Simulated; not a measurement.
AlPt: a prediction, then the measurements

Computed with DFT PBE, scalar-relativistic, plane waves, PAW.

Settings: cutoff 420 eV, Γ-centred mesh 8×8×8 on the computed 8-atom cell, Gaussian smearing of 0.10 eV; no spin polarisation.

Relaxed structure:

```cif
data_structure
_symmetry_space_group_name_H-M 'P2_13'
_symmetry_Int_Tables_number 198
_cell_length_a 4.9161
_cell_length_b 4.9161
_cell_length_c 4.9161
_cell_angle_alpha 90.000
_cell_angle_beta 90.000
_cell_angle_gamma 90.000
_cell_volume 118.81
loop_
_atom_site_label
_atom_site_type_symbol
_atom_site_symmetry_multiplicity
_atom_site_Wyckoff_symbol
_atom_site_fract_x
_atom_site_fract_y
_atom_site_fract_z
_atom_site_occupancy
Al1 Al 4 a 0.84408 0.84408 0.84408 1
Pt1 Pt 4 a 0.15485 0.15485 0.15485 1
```

```json
{"Space group": "P2_13 (No. 198)", "Volume per atom": "100.2 bohr³", "Formation energy from the elements' standard states (uncorrected)": "-1.033 eV/atom", "Kohn–Sham band gap": "none (metal)", "Density of states at the Fermi level": "0.8 states/eV per cell", "Orbital (Löwdin) character within 0.5 eV of the Fermi level": "Al 3p 41 %, Pt 5d 39 %, Al 3s 9 %, unprojected 5 %", "Bader charge by site (e)": "Al (4 in the cell) 2.03, Pt (4 in the cell) -2.03"}
```

Spin-orbit coupling is left out, which matters for the bands of heavy elements.

**Against measurements.**

Measured lattice constant a of AlPt: 4.866 Å (a printed reference work (data compilation, original work of 1969)). This calculation gives 4.916 Å (+1.0 %). The calculation is for 0 K without zero-point motion.

It was relaxed from a Materials Project cell. Löwdin shares on free-atom orbitals overweight diffuse shells.

Wall-clock times with 8 atoms in the input, where recorded: PBE cell relaxation, 70 s; PBE single point, 2.8 min. They ran on one thread of Intel Xeon Platinum 8375C (Ice Lake). Launch command: `dft run input.yaml --threads 1 --pin off --max-ram 2560MiB --backend cpu --events-out ev --progress --plain --runs-dir out`. The times give a sense of scale, and aren't a controlled comparison. The hosts were shared, so the times are rough. The program was a development build.
